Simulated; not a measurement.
# AlP: changes ranked by their effect on the gap on the k mesh

```
CELL_PARAMETERS angstrom
0.00000 2.72550 2.72550
2.72550 0.00000 2.72550
2.72550 2.72550 0.00000
ATOMIC_POSITIONS crystal
Al 0.00000 0.00000 0.00000
P 0.75000 0.75000 0.75000
```

Atom numbers follow the list: Al1, P2.

The conventional cell has a = 5.451 Å, b = 5.451 Å, c = 5.451 Å, α = 90.00°, β = 90.00°, γ = 90.00°. Around Al (atom 1) lie 4 P at 2.36 Å. P (atom 2) is surrounded by 4 Al at 2.36 Å.

The cell is COD entry 9008831, as deposited and not checked against the literature; nothing was relaxed. It is an old determination, and later ones may differ.

All numbers below come from DFT, PBE, all-electron LAPW, scalar-relativistic.

Numerical set-up: a Γ-centred 13×13×13 k mesh, Fermi–Dirac smearing of 0.03 eV, basis error target 0.25 meV/atom, no spin polarisation.

Semilocal functionals give too small gaps.

In this reference run the gap on the k mesh is 1.61 eV. Each change below is made alone, on the same k mesh, with fractional coordinates held unless an atom is moved; x, y and z are the Cartesian axes.

**Question.** One change shifts the gap on the k mesh by -0.14 eV. Which?
A. functional r2scan
B. functional pbesol
C. z strained by +2 % at fixed volume
D. atom 1 (Al) moved by (0.0566, 0.0566, 0.0000) Å
E. volume scaled by 1.06
F. z strained by -2 % at fixed volume

**Answer.** B. The others give: functional r2scan, +0.33 eV; z strained by -2 % at fixed volume, -0.19 eV; z strained by +2 % at fixed volume, -0.10 eV; atom 1 (Al) moved by (0.0566, 0.0566, 0.0000) Å, -0.23 eV; volume scaled by 1.06, +0.11 eV.

Timing: 7 timed runs behind this (inputs of 2 atoms) took 12 s to 2.6 min of wall time each (median 44 s), on one thread (processor not recorded). The program was a development build.
